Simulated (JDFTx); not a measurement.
The system is ThS.

```
Th S
1.0
     0.00000    2.84100    2.84100
     2.84100    0.00000    2.84100
     2.84100    2.84100    0.00000
Th S
1 1
Cartesian
  0.0000 0.0000 0.0000
  2.8410 2.8410 2.8410
```

```yaml
Program: JDFTx 1.7.0 (patched build)
Task: single point
Functional: PBE
Potentials_or_basis: unnamed-code-NC-SR-PBE (Th) + PseudoDojo-SR-PBE-0.5-standard (S)
Cutoff: 952 eV
Density_cutoff: 7619 eV
k_mesh: 8 × 8 × 8
Occupations: fermi-dirac, width 0.05 eV
Spin: no spin polarisation
```

On this cell: pressure 2.4 GPa; largest force zero by symmetry; band gap on the k mesh none (metal or under the smearing width).

The same run follows on a disturbed copy (atoms moved at random, drawn with an rms of 0.05 Å):

```
Th S
1.0
     0.00000    2.84100    2.84100
     2.84100    0.00000    2.84100
     2.84100    2.84100    0.00000
Th S
1 1
Cartesian
  -0.0216 -0.0645 0.0067
  2.8125 2.8644 2.8624
```

**Question.** What does the disturbed cell give?

**Answer.** The energy (extrapolated to zero smearing) moves by +17.0 meV/atom; pressure 2.8 GPa; largest force 0.768 eV/Å; band gap on the k mesh none (metal or under the smearing width).

Forces on the atoms (eV/Å):
```
Th  -0.058  0.755  0.124
S    0.058 -0.755 -0.124
```

Stress tensor (GPa, compression positive):
```
 2.50  0.04  0.01
 0.04  3.46 -0.08
 0.01 -0.08  2.52
```

Caveats: the empty levels aren't tightly converged; spin-orbit coupling is left out, which moves the levels of the heavy elements.

Time and hardware: of two timed runs behind this (PBE single point; inputs of 2 atoms), the shorter needed 2.2 min of wall time and the longer 18 min, on one thread of Intel Xeon 6975P-C (Granite Rapids). Launch command: `jdftx -c 1 -i ThS.in -o ThS.out`. The hosts were shared, so the times are rough.
